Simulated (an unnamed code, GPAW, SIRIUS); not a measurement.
MgSe: band gap by level of theory

```
CELL_PARAMETERS angstrom
0.00000 2.96893 2.96893
2.96893 0.00000 2.96893
2.96893 2.96893 0.00000
ATOMIC_POSITIONS crystal
Se 0.75000 0.75000 0.75000
Mg 0.00000 0.00000 0.00000
```

The cell comes from a database or a generator and needn't be the stable form of this composition.

| rung | level | program and potentials | cutoff (eV) | k mesh | task | core time | chip | band gap (eV) | notes |
| --- | --- | --- | --- | --- | --- | --- | --- | --- | --- |
| GGA | PBEsol | unnamed code, all-electron LAPW, scalar-relativistic | - | 8 × 8 × 8 | band structure | 14 s | Intel Xeon | 2.52 | - |
| LDA | LDA | unnamed code, all-electron LAPW, scalar-relativistic | - | 8 × 8 × 8 | band structure | 15 s | Intel Xeon | 2.40 | - |
| hybrid | PBE0 | unnamed code, PAW datasets made for the crystal | 250 | 4 × 4 × 4 | single point | 23 s | Intel Xeon | 4.32 | coarse mesh; 8 valence electrons an atom on average |
| hybrid | HSE06 | unnamed code, PAW datasets made for the crystal | 250 | 4 × 4 × 4 | single point | 38 s | Intel Xeon | 3.65 | coarse mesh; 8 valence electrons an atom on average |
| GGA | PBEsol | SIRIUS, PseudoDojo 0.4.1 PBEsol standard (scalar relativistic) | 1177 | 8 × 8 × 8 | single point | - | AMD EPYC 7R43 Zen 3 | 2.51 | 13 valence electrons an atom on average |
| LDA | LDA | GPAW, the program's PAW data sets (release 1.2.1) made for this functional | 800 | 8 × 8 × 8 | band structure | - | Intel Xeon Platinum 8488C Sapphire Rapids | (a) | 8 valence electrons an atom on average |
| GGA | PBEsol | GPAW, PAW data sets generated for this functional | 800 | 8 × 8 × 8 | band structure | - | Intel Xeon Platinum 8488C Sapphire Rapids | (b) | 8 valence electrons an atom on average |
| hybrid | HSE06 | unnamed code, PAW datasets made for the crystal | 250 | 6 × 6 × 6 | single point | 2.6 min | AMD EPYC 7R43 Zen 3 | (c) | 8 valence electrons an atom on average |
| hybrid | PBE0 | unnamed code, PAW datasets made for the crystal | 250 | 6 × 6 × 6 | single point | 2.7 min | AMD EPYC 7R43 Zen 3 | 4.29 | 8 valence electrons an atom on average |
| meta-GGA | r2SCAN | GPAW, GPAW PAW data sets (gpaw-data 1.2.1) | 800 | 8 × 8 × 8 | band structure | - | Intel Xeon Platinum 8488C Sapphire Rapids | 3.36 | potentials made for PBE; 8 valence electrons an atom on average |

Times are single runs on shared hosts and different chips, so they are rough; meshes, cutoffs and the tasks' sizes weigh on the time. All rows: no spin polarisation. Gaps are the least found on the k mesh or the band path, and a mesh can miss the band edges. Meshes differ between rows, which moves values too. All levels ran on this one cell, unrelaxed unless noted. Meshes are those of the run's cell of 2 atoms unless a note names another. Runs on faulty files, with rough fits or with known faults for this quantity aren't shown. PBE isn't shown for this crystal. No row holds spin-orbit coupling.

Question: Estimate the values left out from the other rows.

Answer: (a) 2.41 eV; (b) 2.53 eV; (c) 3.64 eV.
